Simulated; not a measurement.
Sensitivity of the gradients in CaP2H2O7 to the input

This input was run with an electronic-structure code:

```yaml
crystal:
  lattice:
    - [3.6638, -4.0641, 0.0]
    - [3.6638, 4.0641, 0.0]
    - [-1.9029008395, 0.0, 9.5759617081]
  atoms:
    - { symbol: Ca, position: [0.0, 0.0, 0.0] }
    - { symbol: Ca, position: [0.0, 0.0, 0.5] }
    - { symbol: H, position: [0.082491661, 0.4933093675, 0.3483930453] }
    - { symbol: H, position: [0.5066906325, 0.917508339, 0.1516069547] }
    - { symbol: H, position: [0.917508339, 0.5066906325, 0.6516069547] }
    - { symbol: H, position: [0.4933093675, 0.082491661, 0.8483930453] }
    - { symbol: P, position: [0.778536067, 0.5508683906, 0.1889132394] }
    - { symbol: P, position: [0.4491316094, 0.221463933, 0.3110867606] }
    - { symbol: P, position: [0.221463933, 0.4491316094, 0.8110867606] }
    - { symbol: P, position: [0.5508683906, 0.778536067, 0.6889132394] }
    - { symbol: O, position: [0.7322547466, 0.7816516158, 0.1235721354] }
    - { symbol: O, position: [0.2183483842, 0.2677452534, 0.3764278646] }
    - { symbol: O, position: [0.2677452534, 0.2183483842, 0.8764278646] }
    - { symbol: O, position: [0.7816516158, 0.7322547466, 0.6235721354] }
    - { symbol: O, position: [0.9819484939, 0.6354406447, 0.3248714625] }
    - { symbol: O, position: [0.3645593553, 0.0180515061, 0.1751285375] }
    - { symbol: O, position: [0.0180515061, 0.3645593553, 0.6751285375] }
    - { symbol: O, position: [0.6354406447, 0.9819484939, 0.8248714625] }
    - { symbol: O, position: [0.8483886599, 0.3333560596, 0.0999271241] }
    - { symbol: O, position: [0.6666439404, 0.1516113401, 0.4000728759] }
    - { symbol: O, position: [0.1516113401, 0.6666439404, 0.9000728759] }
    - { symbol: O, position: [0.3333560596, 0.8483886599, 0.5999271241] }
    - { symbol: O, position: [0.5229369078, 0.4770630922, 0.25] }
    - { symbol: O, position: [0.4770630922, 0.5229369078, 0.75] }
kpoints:
  mp_grid: { grid: [4, 4, 3] }
scf:
  occupations: { method: fermi_dirac, width: 0.02 }
  eigensolver: { kind: davidson }
  initial_density: { chi_scale: 0.0 }
hamiltonian:
  xc: pbe
  pseudopotentials: { kind: paw }
output:
  forces: true
  stress: true
  populations: true
  efg:
    quadrupole_moments_barn: { Ca: -0.0408, H: 0.00285783, O: -0.02558 }
    contact_densities: true
```

It converged. Of its output the block on the nuclei alone is shown, without the SCF iterations, energies, forces and stress (one atom of each set):

```
--- PAW observables at the nuclei: V_zz in 10²¹ V/m², potentials from the cell's mean, atoms counted from 1 ---
  atom   1  Ca V_zz =    -3.307395   η = 0.9645   by run symmetry: allowed   C_q = +3.2629 MHz
            electrostatic potential = -2212.262582 V   contact ρ = 41252.738003 e/Å³
  atom   3  H  V_zz =    +2.089356   η = 0.1261   by run symmetry: allowed   C_q = +0.1444 MHz
            electrostatic potential = -35.983628 V   contact ρ = 2.517358 e/Å³
  atom   7  P  V_zz =    -5.442675   η = 0.7999   by run symmetry: allowed
            electrostatic potential = -1487.261686 V   contact ρ = 16007.932216 e/Å³
  atom  11  O  V_zz =    +8.681310   η = 0.3890   by run symmetry: allowed   C_q = -5.3696 MHz
            electrostatic potential = -619.198851 V   contact ρ = 2156.398782 e/Å³
  atom  15  O  V_zz =   +10.754241   η = 0.9779   by run symmetry: allowed   C_q = -6.6517 MHz
            electrostatic potential = -618.131267 V   contact ρ = 2155.099106 e/Å³
  atom  19  O  V_zz =    +8.463940   η = 0.0391   by run symmetry: allowed   C_q = -5.2351 MHz
            electrostatic potential = -619.589156 V   contact ρ = 2156.595199 e/Å³
  atom  23  O  V_zz =   +12.689675   η = 0.5413   by run symmetry: allowed   C_q = -7.8488 MHz
            electrostatic potential = -617.860420 V   contact ρ = 2155.828190 e/Å³
```

**Question.** Can these gradients be trusted, and how do they compare with a run on standard settings?

**Answer.** They agree with the standard run. Against the standard input the change is `scf.eigensolver.kind`: not typed → davidson; `scf.initial_density.chi_scale`: not typed → 0.0. A site carries the number of its first atom; V_zz in 10²¹ V/m².

| site | V_zz standard | η standard | V_zz here | η here |
| --- | --- | --- | --- | --- |
| Ca | -3.31 | 0.96 | -3.31 | 0.96 |
| H | 2.09 | 0.13 | 2.09 | 0.13 |
| P | -5.44 | 0.80 | -5.44 | 0.80 |
| O11 | 8.68 | 0.39 | 8.68 | 0.39 |
| O15 | 10.75 | 0.98 | 10.75 | 0.98 |
| O19 | 8.46 | 0.04 | 8.46 | 0.04 |
| O23 | 12.69 | 0.54 | 12.69 | 0.54 |

All printed values agree. Mixing, solver and start steer the path to self-consistency, not the state that is reached here.

Of two timed runs behind this (inputs of 24 atoms), the shorter took 36 s of wall time and the longer 2.1 min, on one thread of Intel Xeon 6975P-C (Granite Rapids). Launch command: `dft run input.yaml --threads 1 --pin off --max-ram 3072MiB --backend cpu --events-out ev --progress --plain --runs-dir out`. The hosts were shared, and the program was a development build.
